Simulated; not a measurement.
BiO:

```
CELL_PARAMETERS angstrom
1.99990 1.15464 3.12233
-1.99990 1.15464 3.12233
0.00000 -2.30928 3.12233
ATOMIC_POSITIONS crystal
Bi 0.00727 0.00727 0.00727
O 0.26773 0.26773 0.26773
```

The cell comes from a database or a generator and needn't be the stable form of this composition.

* Program: an electronic-structure code
* Task: relaxation of cell and atoms
* Functional: HSE03
* Potentials or basis: built-in PAW
* Cutoff: 420 eV (not typed: the program's choice for these potentials)
* k mesh: 4 × 4 × 4
* Occupations: fermi-dirac, width 0.05 eV
* Spin: no spin polarisation

At the start: volume 21.63 Å³/atom.

Problem. How do energy, volume and symmetry change on relaxing?

Solution. It ends after 9 steps and the volume is 21.07 Å³/atom (-2.6 %); space group R3m (No. 160, to 0.05 Å).

Step by step:
```csv
step,energy change (eV),largest force (eV/Å),volume (Å³)
1,0.0000,0.0582,43.26
2,-0.0058,0.0232,41.10
3,-0.0117,0.0318,42.14
4,-0.0122,0.0123,42.14
5,-0.0123,0.0019,42.15
6,-0.0111,0.0023,42.15
7,-0.0111,0.0037,42.15
8,-0.0112,0.0035,42.15
9,-0.0111,0.0033,42.15
```

Final structure:
```cif
data_structure
_symmetry_space_group_name_H-M 'P 1'
_symmetry_Int_Tables_number 1
_cell_length_a 3.8849
_cell_length_b 3.8849
_cell_length_c 3.8849
_cell_angle_alpha 60.734
_cell_angle_beta 60.734
_cell_angle_gamma 60.734
_cell_volume 42.15
loop_
_atom_site_label
_atom_site_type_symbol
_atom_site_fract_x
_atom_site_fract_y
_atom_site_fract_z
_atom_site_occupancy
Bi1 Bi 0.01128 0.01128 0.01128 1
O1 O 0.26372 0.26372 0.26372 1
```

Caveat: the k mesh is coarse (spacing up to 0.48 Å⁻¹), so the values aren't converged, least of all with exact exchange; the plane-wave basis is chosen anew once the cell has moved, so the energies of steps on either side of that aren't comparable; an odd number of electrons without spin polarisation forces a metal; a magnetic or distorted state may lie lower; the PAW data sets come from PBE, with cores solved anew for the run's functional, which leaves a small shift of forces and pressure.

Timing: a run of the HSE03 cell relaxation behind this (2 atoms in its input) took 94 s on 2 threads of Intel Xeon Platinum 8259CL (Skylake/Cascade Lake), with a peak memory of 0.77 GiB. The command was `dft run input.yaml --threads 2 --pin off --max-ram 5632MiB --backend cpu --events-out ev --progress --plain --runs-dir out`. The host was shared, so the time is rough. The program was a development build.
